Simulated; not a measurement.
## Zn-67 fingerprints of the forms of ZnB₂H₈

Level of theory: DFT, r2SCAN, plane waves and PAW, scalar-relativistic, 500 eV cutoff. Q(Zn-67) = 122.0 mb, I = 5/2. The cells come from the Materials Project (computed, not necessarily observed phases), with the atoms as given. Spin–orbit coupling is left out.

Question: A calculated Zn-67 parameter set reads: |C_Q| = 4.89 MHz, η = 0.63. Which structure does it belong to?
A.
ZnB2H8
```cif
data_ZnB2H8
_symmetry_space_group_name_H-M 'I4_122'
_symmetry_Int_Tables_number 98
_cell_length_a 6.9028
_cell_length_b 6.9028
_cell_length_c 11.9723
_cell_angle_alpha 90.000
_cell_angle_beta 90.000
_cell_angle_gamma 90.000
loop_
_atom_site_label
_atom_site_type_symbol
_atom_site_symmetry_multiplicity
_atom_site_Wyckoff_symbol
_atom_site_fract_x
_atom_site_fract_y
_atom_site_fract_z
Zn Zn 4 a 0.0000 0.5000 0.2500
B B 8 f 0.7500 0.4392 0.3750
H7 H 16 g 0.2494 0.4496 0.4555
H15 H 16 g 0.3904 0.6629 0.3614
```
B.
ZnB2H8
```cif
data_ZnB2H8
_symmetry_space_group_name_H-M 'Pmc2_1'
_symmetry_Int_Tables_number 26
_cell_length_a 4.2036
_cell_length_b 5.6188
_cell_length_c 8.0022
_cell_angle_alpha 90.000
_cell_angle_beta 90.000
_cell_angle_gamma 90.000
loop_
_atom_site_label
_atom_site_type_symbol
_atom_site_symmetry_multiplicity
_atom_site_Wyckoff_symbol
_atom_site_fract_x
_atom_site_fract_y
_atom_site_fract_z
Zn Zn 2 a 0.0000 0.3015 0.0102
B3 B 2 b 0.5000 0.8959 0.4725
B4 B 2 a 0.0000 0.5356 0.2464
H7 H 2 b 0.5000 0.3080 0.9216
H8 H 4 c 0.7234 0.0645 0.0707
H9 H 4 c 0.7525 0.4806 0.1778
H10 H 2 a 0.0000 0.2487 0.7538
H11 H 2 a 0.0000 0.4239 0.3796
H15 H 2 b 0.5000 0.0350 0.3599
```

Answer: A. ZnB2H8 in I4_122 gives |C_Q| = 4.89 MHz, η = 0.63; there Zn has 8 H at 1.84–2.14 Å. ZnB2H8 in Pmc2_1 gives |C_Q| = 1.76 MHz, η = 0.82; there Zn has 8 H at 1.83–2.22 Å.

Cost: of two timed runs behind this (inputs of 22 atoms), the shorter took 56 s of wall time and the longer 1.9 min, on one thread of Arm Neoverse V1 or Intel Xeon Platinum 8375C (Ice Lake). Launch command: `dft run input.yaml --threads 1 --pin off --max-ram 2560MiB --backend cpu --events-out ev --progress --plain --runs-dir out`. The hosts were shared, and the program was a development build.
